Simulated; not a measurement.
Calculated ¹⁷O NMR of the central transition for ZnP2O6

Cell: a measured structure from the Crystallography Open Database (COD), its atoms then relaxed with PBE in this cell.

```
CELL_PARAMETERS angstrom
4.86700 -4.44450 0.00000
4.86700 4.44450 0.00000
-1.57396 0.00000 4.70681
ATOMIC_POSITIONS crystal
Zn 0.88177 0.11823 0.25000
Zn 0.11823 0.88177 0.75000
P 0.80263 0.62135 0.23774
P 0.37865 0.19737 0.26226
P 0.19737 0.37865 0.76226
P 0.62135 0.80263 0.73774
O 0.36547 0.34531 0.04169
O 0.65469 0.63453 0.45831
O 0.63453 0.65469 0.95831
O 0.34531 0.36547 0.54169
O 0.94945 0.80088 0.33934
O 0.19912 0.05055 0.16066
O 0.05055 0.19912 0.66066
O 0.80088 0.94945 0.83934
O 0.89335 0.40416 0.18110
O 0.59584 0.10665 0.31890
O 0.10665 0.59584 0.81890
O 0.40416 0.89335 0.68110
```

Sites (sets of like atoms) are named by element and the number of their first atom in this list.

Computed with an electronic-structure code: DFT, PBE, plane waves and PAW, scalar-relativistic, 420 eV cutoff, Γ-centred 4×4×5 k-points, Fermi–Dirac smearing 0.02 eV.

¹⁷O has I = 5/2 and Q = -25.58 mb (Pyykkö 2018); at 18.8 T its Larmor frequency is ν₀ = 108.6 MHz. Only the quadrupole interaction is simulated: positions count from each site's isotropic chemical shift, and J coupling is left out, as are shift anisotropy and dipolar coupling, which fast spinning averages.

Question: Simulate the second-order pattern (fast magic-angle spinning, Gaussian broadening 0.4 kHz) of site O7 (2 P at 1.61 Å, angle 134°).

Answer: The calculation gives C_Q = -8.71 MHz and η = 0.36, so ν_Q = 1.31 MHz and the centre of gravity lies at -40.3 ppm (-4.38 kHz).

(offset (kHz), height): (-11.23, 0), (-10.87, 2), (-10.50, 7), (-10.14, 9), (-9.78, 9), (-9.42, 9), (-9.05, 9), (-8.69, 10), (-8.33, 10), (-7.97, 20), (-7.60, 35), (-7.24, 40), (-6.88, 46), (-6.51, 56), (-6.15, 86), (-5.79, 94), (-5.43, 74), (-5.06, 67), (-4.70, 65), (-4.34, 64), (-3.98, 66), (-3.61, 70), (-3.25, 80), (-2.89, 100), (-2.53, 90), (-2.16, 71), (-1.80, 62), (-1.44, 56), (-1.08, 51), (-0.71, 34), (-0.35, 5), (0.01, 0)

At O7 V_zz runs parallel to the line that joins its two neighbours (within 2°).

At this cell the principal stresses reach 5 GPa in size with PBE, which can matter for small gradients.

The run behind this (18 atoms in its input) took 2.4 min (wall time) on one thread of Arm Neoverse V2. The command was `dft run input.yaml --threads 1 --pin off --max-ram 3072MiB --backend cpu --events-out ev --progress --plain --runs-dir out`. The host was shared, so the time is rough. The program was a development build.
